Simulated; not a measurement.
Runs of the program on LaNi2Ge2. The structure is tetragonal, space group I4/mmm (No. 139). The conventional cell has a = 4.184 Å, b = 4.184 Å, c = 9.882 Å, α = 90.00°, β = 90.00°, γ = 90.00°. Around La (site symmetry 4/mmm) lie 8 Ni at 3.24 Å and 10 Ge at 3.25 to 3.59 Å. Ge (site symmetry 4mm) is surrounded by 4 Ni at 2.37 Å and 1 Ge at 2.70 Å. Ni (site symmetry -4m2) is surrounded by 4 Ge at 2.37 Å. The cell is a database's computed one.

```csv
level,gap on the mesh (eV),pressure (GPa),moment (μB),relaxed volume (Å³/atom)
r2SCAN,none,0.0,0.00,(b)
r2SCAN+D4,none,0.0,0.00,17.17
r2SCAN+D3(BJ)-ATM,none,0.0,0.00,17.14
r2SCAN+D3(BJ),none,0.0,0.00,17.05
r2SCAN+rVV10,none,0.0,0.00,(a)
```

Alike in all rows: task relaxation of cell and atoms; potentials or basis built-in PAW; spin collinear, ferromagnetic start; cell relaxed; k mesh 9 × 9 × 9; cutoff (eV) 500; smearing fermi-dirac 0.05 eV.

Q: Fill in the values left out.

A: (a) 17.13; (b) 17.33.

Caveats: the magnetic or orbital state may not be the lowest; the plane-wave basis is chosen anew once the cell has moved, so the energies of steps on either side of that aren't comparable; the PAW data sets come from PBE, with cores solved anew for the run's functional, which leaves a small shift of forces and pressure; the starting moments weren't kept; pairwise dispersion overbinds metals, which lowers pressure and volume (some runs); the dispersion damping was fitted for another functional or another form of the correction (some runs).

A k mesh can miss the band edges, and the runs leave out spin-orbit coupling on Ge, La.

A gap of «none» marks a metal or a gap under the smearing width.

Run times: 5 timed runs behind this (inputs of 5 atoms) took 76 to 94 s of wall time each (median 79 s), on 2 threads of AMD EPYC 9R45 (Zen 5). Of these: r2SCAN cell relaxation, 76 s; r2SCAN+D4 cell relaxation, 79 s; r2SCAN+D3(BJ) cell relaxation, 83 s. Launch command: `dft run input.yaml --threads 2 --pin off --max-ram 5632MiB --backend cpu --events-out ev --progress --plain --runs-dir out`. This isn't a like-for-like benchmark. The hosts were shared, and the program was a development build.
